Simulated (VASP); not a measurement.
# HfO2 (Fm-3m) in VASP: a series of runs

One crystal, HfO2, is run at these levels: PBE; tasks: single point.

Program: VASP 6.6.1. These are calculated values, not measurements. Logs are shortened: lines on timing, memory, paths and dates and some standing lists are left out, and cuts for length are marked.

## (1) The crystal as given

Symmetry: Fm-3m, No. 225, cubic system. The conventional cell has a = 5.115 Å, b = 5.115 Å, c = 5.115 Å, α = 90.00°, β = 90.00°, γ = 90.00°. Hf (site symmetry m-3m) has 8 O at 2.21 Å as nearest neighbours. Around O (site symmetry -43m) lie 4 Hf at 2.21 Å.

Measurements of this composition are mostly on another form, of space group No. 14.

## (2) Single point, PBE

Contents of INCAR:

```
ADDGRID  = False        
ALGO     = Normal         # electronic algorithm
EDIFF    = 1E-7           # SCF threshold, eV
ENCUT    = 400            # plane-wave cutoff, eV
GGA      = PE             # functional
ISIF     = 2              # what is computed and relaxed
ISMEAR   = 0              # smearing method
LASPH    = True           # aspherical terms in the spheres
LCHARG   = False          # write CHGCAR
LREAL    = False          # projectors in reciprocal space
LWAVE    = False          # write WAVECAR
NELM     = 100            # most SCF steps
PREC     = Accurate       # precision mode
SIGMA    = 0.1            # smearing width, eV
```

Contents of KPOINTS:

```
k-points
0
Gamma
  5 5 5
```

Contents of POSCAR:

```
HfO2
1.0
    0.0000000000      2.5575000000      2.5575000000
    2.5575000000      0.0000000000      2.5575000000
    2.5575000000      2.5575000000      0.0000000000
Hf O
1 2
Direct
    0.0043290000      0.0365390000     -0.0536760000
    0.7378460000      0.7681010000      0.7539370000
    0.2618940000      0.2143190000      0.2323620000
```

Potentials or basis: VASP PAW PBE potentials, release 64 (Hf_pv, O).

Launch:

```bash
> cat potpaw_PBE.64/Hf_pv/POTCAR potpaw_PBE.64/O/POTCAR > POTCAR
> mpirun -np 1 vasp_std > vasp.out
```

OUTCAR:

```text
EDIFF = 1E-7
   ENCUT = 400
   GGA = PE
   ISIF = 2
   ISMEAR = 0
   LASPH = True
   LREAL = False
   NELM = 100
   PREC = Accurate

 Found     63 irreducible k-points:

 Following reciprocal coordinates:
            Coordinates               Weight
  0.000000  0.000000  0.000000      1.000000
  0.200000  0.000000  0.000000      2.000000
  0.000000  0.200000  0.000000      2.000000
  0.000000  0.000000  0.200000      2.000000
  0.200000  0.200000  0.200000      2.000000
  0.400000  0.000000  0.000000      2.000000
   k-points           NKPTS =     63   k-points in BZ     NKDIM =     63   number of bands    NBANDS=     15
   number of dos      NEDOS =    301   number of ions     NIONS =      3
   total plane-waves  NPLWV =  13824
   dimension x,y,z NGX =    24 NGY =   24 NGZ =   24
   dimension x,y,z NGXF=    48 NGYF=   48 NGZF=   48
   ions per type =               1   2
   NGX,Y,Z   is equivalent  to a cutoff of  11.03, 11.03, 11.03 a.u.
   NGXF,Y,Z  is equivalent  to a cutoff of  22.06, 22.06, 22.06 a.u.
 SYSTEM =  unknown system
   PREC   = accura    normal or accurate (medium, high low for compatibility)
   ISTART =      0    job   : 0-new  1-cont  2-samecut
   ICHARG =      2    charge: 1-file 2-atom 10-const
   ISPIN  =      1    spin polarized calculation?
   LNONCOLLINEAR =      F non collinear calculations
   LSORBIT =      F    spin-orbit coupling
   LASPH  =      T    aspherical Exc in radial PAW
   ENCUT  =  400.0 eV  29.40 Ry    5.42 a.u.   5.90  5.90  5.90*2*pi/ulx,y,z
   NELM   =    100;   NELMIN=  2; NELMDL= -5     # of ELM steps
   EDIFF  = 0.1E-06   stopping-criterion for ELM
   LREAL  =      F    real-space projection
   EDIFFG = 0.1E-05   stopping-criterion for IOM
   NSW    =      0    number of steps for IOM
   IBRION =     -1    ionic relax: 0-MD 1-quasi-New 2-CG
   NFREE  =      0    steps in history (QN), initial steepest desc. (CG)
   ISIF   =      2    stress and relaxation
   ISYM   =      2    0-nonsym 1-usesym 2-fastsym
   POTIM  = 0.5000    time-step for ionic-motion
   TEBEG  =    0.0;   TEEND  =   0.0 temperature during run
   PSTRESS=    0.0 pullay stress
   NELECT =      22.0000    total number of electrons
   NUPDOWN=      -1.0000    fix difference up-down
   EMIN   =  10.00;   EMAX   =-10.00  energy-range for DOS
   EFERMI =   0.00;   METHOD = LEGACY
   ISMEAR =     0;   SIGMA  =   0.10  broadening in eV -4-tet -1-fermi 0-gaus
   EFERMI_NEDOS =   21; number of points for ismear=-14 and -15
   IALGO  =     38    algorithm
   IMIX   =      4    mixing-type and parameters
     AMIX     =   0.40;   BMIX     =  1.00
     AMIX_MAG =   1.60;   BMIX_MAG =  1.00
  volume/ion in A,a.u.               =      11.15        75.26
  Fermi-wavevector in a.u.,A,eV,Ry     =   1.423607  2.690227 27.574337  2.026657
  Thomas-Fermi vector in A             =   2.544186
   LORBIT       =      0    0 simple, 1 ext, 2 COOP (PROOUT), +10 PAW based schemes
   GGA     = PE    functional components
   LHFCALC =     F    Hartree Fock is set to
   AEXX    =    0.0000 exact exchange contribution
   IVDW    =     0    specifies the selected vdW correction
   LEPSILON=     F    determine dielectric tensor
   LRPA    =     F    only Hartree local field effects (RPA)
 non-spin polarized calculation
 Gauss-broadening in eV      SIGMA  =   0.10
  energy-cutoff  :      400.00
  volume of cell :       33.46
 maximum number of plane-waves:       620
   NGX = 11   NGY = 11   NGZ = 11

 number of electron      22.0000001 magnetization

 Free energy of the ion-electron system (eV)
  ---------------------------------------------------
  ext. energy  EPLUGINS =         0.00000000
  ---------------------------------------------------
  free energy    TOTEN  =       -30.06618453 eV

  energy without entropy =      -30.06618453  energy(sigma->0) =      -30.06618453

 E-fermi :   4.5331     XC(G=0): -11.6860

 val. band max:        4.0739791002   @ k =   0.2000  -0.4000  -0.4000
 cond. band min:       7.9500385759   @ k =   0.0000   0.0000   0.0000
 fundamental gap:      3.8760594757
 Fermi energy:         4.5330627402

 k-point     1 :       0.0000    0.0000    0.0000
  band No.  band energies     occupation
      1     -25.7442      2.00000
      2     -25.6948      2.00000
      3     -25.6668      2.00000
      4     -14.5761      2.00000
      5     -11.6777      2.00000
      6      -1.3332      2.00000
      7      -1.1928      2.00000
      8      -0.7828      2.00000
      9       3.1955      2.00000
     10       3.2187      2.00000
     11       3.5368      2.00000
     12       7.9500      0.00000
     13       8.3153      0.00000
     14       9.4848      0.00000
     15      13.4093      0.00000

 k-point     2 :       0.2000    0.0000    0.0000
  band No.  band energies     occupation
      1     -25.8312      2.00000
      2     -25.7578      2.00000
      3     -25.6975      2.00000
      4     -14.0810      2.00000
      5     -12.0251      2.00000
      6      -0.8600      2.00000
      7      -0.7909      2.00000
      8      -0.0004      2.00000
      9       2.2407      2.00000
     10       2.7900      2.00000
     11       2.8648      2.00000
     12       8.3988      0.00000
     13       8.8236      0.00000
     14      10.4710      0.00000
     15      12.6759      0.00000

 k-point     3 :       0.0000    0.2000    0.0000
  band No.  band energies     occupation
      1     -25.8646      2.00000
      2     -25.7157      2.00000
      3     -25.6829      2.00000
      4     -14.1930      2.00000
      5     -11.9474      2.00000
      6      -1.0114      2.00000
      7      -0.9973      2.00000
      8      -0.0145      2.00000
      9       2.4427      2.00000
     10       2.7954      2.00000
     11       3.0641      2.00000
     12       8.4587      0.00000
     13       8.5801      0.00000
     14      10.9587      0.00000
     15      12.1723      0.00000

 k-point     4 :       0.0000    0.0000    0.2000
  band No.  band energies     occupation
      1     -25.8559      2.00000
      2     -25.7328      2.00000
      3     -25.6845      2.00000
      4     -14.1441      2.00000
      5     -11.9830      2.00000
      6      -0.9524      2.00000
      7      -0.8728      2.00000
      8      -0.0448      2.00000
      9       2.4627      2.00000
     10       2.7342      2.00000
     11       2.9254      2.00000
     12       8.5317      0.00000
     13       8.5723      0.00000
     14      10.6993      0.00000
     15      12.5569      0.00000

 k-point     5 :       0.2000    0.2000    0.2000
  band No.  band energies     occupation
      1     -25.8307      2.00000
      2     -25.7579      2.00000
      3     -25.7074      2.00000
      4     -14.0432      2.00000
      5     -12.0399      2.00000
      6      -0.8473      2.00000
      7      -0.7080      2.00000
      8       0.0341      2.00000
      9       2.1636      2.00000
     10       2.7233      2.00000
     11       2.8324      2.00000
     12       8.5043      0.00000
     13       8.8359      0.00000
     14      10.3332      0.00000
     15      12.6984      0.00000

 k-point     6 :       0.4000    0.0000    0.0000
  band No.  band energies     occupation
      1     -26.0533      2.00000
      2     -25.7845      2.00000
      3     -25.7262      2.00000
      4     -13.3141      2.00000
      5     -12.4255      2.00000
      6      -0.3086      2.00000
      7       0.0304      2.00000
      8       1.0532      2.00000
      9       1.3356      2.00000
     10       1.9866      2.00000
     11       2.3545      2.00000
     12       8.5075      0.00000
     13       8.9454      0.00000
     14      10.5230      0.00000
     15      12.7164      0.00000

 [... further k-points ...]

------------------------ aborting loop because EDIFF is reached ----------------------------------------

  FORCE on cell =-STRESS in cart. coord.  units (eV):
  Direction    XX          YY          ZZ          XY          YZ          ZX
  --------------------------------------------------------------------------------------
  -------------------------------------------------------------------------------------
  Total       -1.2225189     -1.8728287     -1.7609087      0.4576394      0.6710804     -0.0863804
  in kB      -58.5449241    -89.6874589    -84.3277466     21.9157847     32.1372143     -4.1366510
  external PRESSURE =     -77.5200432 kB  Pullay stress =       0.0000000 kB

 VOLUME and BASIS-vectors are now :
 -----------------------------------------------------------------------------
  energy-cutoff  :      400.00
  volume of cell :       33.46
      direct lattice vectors                 reciprocal lattice vectors
     0.000000000  2.557500000  2.557500000    -0.195503421  0.195503421  0.195503421
     2.557500000  0.000000000  2.557500000     0.195503421 -0.195503421  0.195503421
     2.557500000  2.557500000  0.000000000     0.195503421  0.195503421 -0.195503421

 POSITION                                       TOTAL-FORCE (eV/Angst)
 -----------------------------------------------------------------------------------
      2.51367      2.43130      0.10452         0.160524      0.109729     -0.261897
      3.89261      3.81524      3.85146        -1.622856     -0.102814     -0.537046
      1.14239      1.26406      1.21791         1.462332     -0.006916      0.798943
 -----------------------------------------------------------------------------------
    total drift:                                0.000388      0.000304     -0.000287

  FREE ENERGIE OF THE ION-ELECTRON SYSTEM (eV)
  ---------------------------------------------------
  free  energy   TOTEN  =       -30.0661845314 eV

  energy  without entropy=      -30.0661845314  energy(sigma->0) =      -30.06618453
```

It took 40 s on 1 thread of AMD EPYC 7R43 (Zen 3), shared host; peak memory 0.11 GiB.

These settings aren't checked as converged: the numbers below hold their error.

What came out:

* Free energy: -30.0662 eV
* Largest force: 1.712 eV/Å
* Band gap on the k mesh: 3.88 eV, indirect (least direct gap 3.94 eV)

Caveat: the k mesh is coarse (spacing up to 0.43 Å⁻¹), so the values aren't converged; the cutoff is under 1.25 times the usual one of these potentials, so pressure, stress and relaxed cells hold a basis-set (Pulay) error; spin-orbit coupling is left out, which moves the levels of the heavy elements; an odd mesh through Γ misses points on the zone boundary, where band edges often lie.

## (3) Single point, PBE

INCAR, as its differences from that of step 2:

```diff
@@ -13,2 +13,2 @@
 PREC     = Accurate       # precision mode
-SIGMA    = 0.1            # smearing width, eV
+SIGMA    = 0.01           # smearing width, eV
```

KPOINTS is that of step 2.

Contents of POSCAR:

```
HfO2
1.0
    0.0000000000      2.5575000000      2.5575000000
    2.5575000000      0.0000000000      2.5575000000
    2.5575000000      2.5575000000      0.0000000000
Hf O
1 2
Direct
    0.0000000000      0.0000000000      0.0000000000
    0.7500000000      0.7500000000      0.7500000000
    0.2500000000      0.2500000000      0.2500000000
```

Potentials or basis: VASP PAW PBE potentials, release 64 (Hf_pv, O).

Launch:

```bash
> cat potpaw_PBE.64/Hf_pv/POTCAR potpaw_PBE.64/O/POTCAR > POTCAR
> mpirun -np 1 vasp_std > vasp.out
```

Wall time 14 s (1 thread of AMD EPYC 7R43 (Zen 3), shared host); peak memory 0.09 GiB.

These settings aren't checked as converged: the numbers below hold their error.

Results:

| Quantity | Value |
| --- | --- |
| Free energy | -30.2738 eV |
| Band gap on the k mesh | 4.01 eV, indirect (least direct gap 4.34 eV) |

Caveat: the k mesh is coarse (spacing up to 0.43 Å⁻¹), so the values aren't converged; the cutoff is under 1.25 times the usual one of these potentials, so pressure, stress and relaxed cells hold a basis-set (Pulay) error; spin-orbit coupling is left out, which moves the levels of the heavy elements; an odd mesh through Γ misses points on the zone boundary, where band edges often lie.

## (4) Single point, PBE

INCAR is that of step 3.

KPOINTS is that of step 3.

Contents of POSCAR:

```
HfO2
1.0
    0.0000000000      2.5575000000      2.5575000000
    2.5575000000      0.0000000000      2.5575000000
    2.5575000000      2.5575000000      0.0000000000
Hf O
1 2
Direct
    0.0043290000      0.0365390000     -0.0536760000
    0.7378460000      0.7681010000      0.7539370000
    0.2618940000      0.2143190000      0.2323620000
```

Potentials or basis: VASP PAW PBE potentials, release 64 (Hf_pv, O).

Launch:

```bash
> cat potpaw_PBE.64/Hf_pv/POTCAR potpaw_PBE.64/O/POTCAR > POTCAR
> mpirun -np 1 vasp_std > vasp.out
```

OUTCAR:

```text
EDIFF = 1E-7
   ENCUT = 400
   GGA = PE
   ISIF = 2
   ISMEAR = 0
   LASPH = True
   LREAL = False
   NELM = 100
   PREC = Accurate

 Found     63 irreducible k-points:

 Following reciprocal coordinates:
            Coordinates               Weight
  0.000000  0.000000  0.000000      1.000000
  0.200000  0.000000  0.000000      2.000000
  0.000000  0.200000  0.000000      2.000000
[... 188 lines left out ...]

  FORCE on cell =-STRESS in cart. coord.  units (eV):
  Direction    XX          YY          ZZ          XY          YZ          ZX
  --------------------------------------------------------------------------------------
  -------------------------------------------------------------------------------------
  Total       -1.2225189     -1.8728287     -1.7609087      0.4576393      0.6710804     -0.0863804
  in kB      -58.5449254    -89.6874595    -84.3277454     21.9157838     32.1372137     -4.1366511
  external PRESSURE =     -77.5200434 kB  Pullay stress =       0.0000000 kB

 VOLUME and BASIS-vectors are now :
 -----------------------------------------------------------------------------
  energy-cutoff  :      400.00
  volume of cell :       33.46
      direct lattice vectors                 reciprocal lattice vectors
     0.000000000  2.557500000  2.557500000    -0.195503421  0.195503421  0.195503421
     2.557500000  0.000000000  2.557500000     0.195503421 -0.195503421  0.195503421
     2.557500000  2.557500000  0.000000000     0.195503421  0.195503421 -0.195503421

 POSITION                                       TOTAL-FORCE (eV/Angst)
 -----------------------------------------------------------------------------------
      2.51367      2.43130      0.10452         0.160524      0.109729     -0.261897
      3.89261      3.81524      3.85146        -1.622856     -0.102814     -0.537046
      1.14239      1.26406      1.21791         1.462332     -0.006915      0.798943
 -----------------------------------------------------------------------------------
    total drift:                                0.000388      0.000304     -0.000287

  FREE ENERGIE OF THE ION-ELECTRON SYSTEM (eV)
  ---------------------------------------------------
  free  energy   TOTEN  =       -30.0661845314 eV

  energy  without entropy=      -30.0661845314  energy(sigma->0) =      -30.06618453
```

stdout:

```text
POSCAR found type information on POSCAR HfO
 POSCAR found :  2 types and       3 ions
 scaLAPACK will be used
 LDA part: xc-table for (Slater+PW92), standard interpolation
 POSCAR, INCAR and KPOINTS ok, starting setup
 FFT: planning ... GRIDC
 FFT: planning ... GRID_SOFT
 FFT: planning ... GRID
 WAVECAR not read
 entering main loop
```

Run time: 53 s. Hardware: 1 thread of AMD EPYC 7R43 (Zen 3), shared host; peak memory 0.11 GiB.

These settings aren't checked as converged: the numbers below hold their error.

Results:

| Property | Result |
| --- | --- |
| Free energy | -30.0662 eV |
| Largest force | 1.712 eV/Å |
| Band gap on the k mesh | 3.88 eV, indirect (least direct gap 3.94 eV) |

Caveat: the k mesh is coarse (spacing up to 0.43 Å⁻¹), so the values aren't converged; the cutoff is under 1.25 times the usual one of these potentials, so pressure, stress and relaxed cells hold a basis-set (Pulay) error; spin-orbit coupling is left out, which moves the levels of the heavy elements; an odd mesh through Γ misses points on the zone boundary, where band edges often lie.

## (5) Single point, PBE

INCAR, as its differences from that of step 4:

```diff
@@ -12,3 +12,3 @@
 NELM     = 100            # most SCF steps
-PREC     = Accurate       # precision mode
-SIGMA    = 0.01           # smearing width, eV
+PREC     = Low            # precision mode
+SIGMA    = 0.05           # smearing width, eV
```

KPOINTS is that of step 4.

Contents of POSCAR:

```
HfO2
1.0
    0.0000000000      2.5575000000      2.5575000000
    2.5575000000      0.0000000000      2.5575000000
    2.5575000000      2.5575000000      0.0000000000
Hf O
1 2
Direct
    0.0000000000      0.0000000000      0.0000000000
    0.7500000000      0.7500000000      0.7500000000
    0.2500000000      0.2500000000      0.2500000000
```

Launch:

```bash
> cat potpaw_PBE.64/Hf_pv/POTCAR potpaw_PBE.64/O/POTCAR > POTCAR
> mpirun -np 1 vasp_std > vasp.out
```

Wall time 8.4 s (1 thread of AMD EPYC 7R43 (Zen 3), shared host); peak memory 0.07 GiB.

These settings aren't checked as converged: the numbers below hold their error.

What came out:

* Free energy: -30.2790 eV
* Band gap on the k mesh: 4.01 eV, indirect (least direct gap 4.34 eV)

Caveat: the k mesh is coarse (spacing up to 0.43 Å⁻¹), so the values aren't converged; the cutoff is under 1.25 times the usual one of these potentials, so pressure, stress and relaxed cells hold a basis-set (Pulay) error; spin-orbit coupling is left out, which moves the levels of the heavy elements; an odd mesh through Γ misses points on the zone boundary, where band edges often lie.

## (6) Single point, PBE

INCAR is that of step 5.

KPOINTS is that of step 5.

Contents of POSCAR:

```
HfO2
1.0
    0.0000000000      2.5575000000      2.5575000000
    2.5575000000      0.0000000000      2.5575000000
    2.5575000000      2.5575000000      0.0000000000
Hf O
1 2
Direct
    0.0043290000      0.0365390000     -0.0536760000
    0.7378460000      0.7681010000      0.7539370000
    0.2618940000      0.2143190000      0.2323620000
```

Potentials or basis: VASP PAW PBE potentials, release 64 (Hf_pv, O).

Launch:

```bash
> cat potpaw_PBE.64/Hf_pv/POTCAR potpaw_PBE.64/O/POTCAR > POTCAR
> mpirun -np 1 vasp_std > vasp.out
```

It took 31 s on 1 thread of AMD EPYC 7R43 (Zen 3), shared host; peak memory 0.08 GiB.

These settings aren't checked as converged: the numbers below hold their error.

What came out:

```yaml
Free_energy: -30.0724 eV
Largest_force: 1.707 eV/Å
Band_gap_on_the_k_mesh: 3.88 eV, indirect (least direct gap 3.94 eV)
```

Caveat: the k mesh is coarse (spacing up to 0.43 Å⁻¹), so the values aren't converged; the cutoff is under 1.25 times the usual one of these potentials, so pressure, stress and relaxed cells hold a basis-set (Pulay) error; spin-orbit coupling is left out, which moves the levels of the heavy elements; an odd mesh through Γ misses points on the zone boundary, where band edges often lie.

## (7) The reference run

An earlier run on the cell as given: functional PBE; potentials or basis VASP PAW PBE potentials, release 64 (Hf_pv, O); cutoff 520 eV; k mesh 9 × 9 × 9; occupations fermi-dirac, width 0.05 eV; no spin polarisation.

* Pressure: -6.0 GPa
* Band gap on the k mesh: 3.84 eV, indirect (least direct gap 3.95 eV)
